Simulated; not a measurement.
Fe on a Ga site in Ga₂O₃

Theory: DFT PBE, scalar-relativistic, plane waves, PAW. (420 eV cutoff, 3×3×3 k-mesh, Gaussian smearing of 0.01 eV, collinear spin)

Host crystal, relaxed:

```cif
data_structure
_symmetry_space_group_name_H-M 'P 1'
_symmetry_Int_Tables_number 1
_cell_length_a 6.4151
_cell_length_b 6.4151
_cell_length_c 5.8776
_cell_angle_alpha 103.293
_cell_angle_beta 103.293
_cell_angle_gamma 27.810
_cell_volume 109.64
loop_
_atom_site_label
_atom_site_type_symbol
_atom_site_fract_x
_atom_site_fract_y
_atom_site_fract_z
_atom_site_occupancy
Ga1 Ga 0.34150 0.34150 0.68582 1
Ga2 Ga 0.65850 0.65850 0.31418 1
Ga3 Ga 0.91007 0.91007 0.20527 1
Ga4 Ga 0.08993 0.08993 0.79473 1
O1 O 0.50398 0.50398 0.74331 1
O2 O 0.49602 0.49602 0.25669 1
O3 O 0.82630 0.82630 0.43567 1
O4 O 0.17370 0.17370 0.56433 1
O5 O 0.16351 0.16351 0.10920 1
O6 O 0.83649 0.83649 0.89080 1
```

Supercell of 40 atoms, rows in host cell vectors: 1 0 1; -1 2 0; -2 2 1. Atoms relax at the host's cell from a start displaced at random by 0.06 Å near the defect, so other minima may exist. The cell is small, so energies carry finite-size errors of tenths of an eV. The host's Kohn–Sham gap is 2.01 eV. Atoms are taken from and returned to the elements' standard states.

Defect: Fe on a Ga site at (0.341, 0.341, 0.686) of the host cell.

(1) What is the formation energy of the neutral defect?

(2) Does the neutral defect carry a moment, and how do its surroundings relax?

## Answers

(1) 1.79 eV.

(2) It changes the cell's moment by 5.00 μB. The nearest neighbours before are 3 O at 1.97 Å, 1 O at 2.04 Å, 2 O at 2.11 Å; after relaxation the atoms near the site are 2 O at 1.96 Å, 1 O at 1.98 Å, 1 O at 2.10 Å, 2 O at 2.18 Å; the largest move is 0.06 Å.

Cost: 2 runs of about 47 core-minutes in all, on Intel Xeon Processor @ 2.70GHz (shared hosts).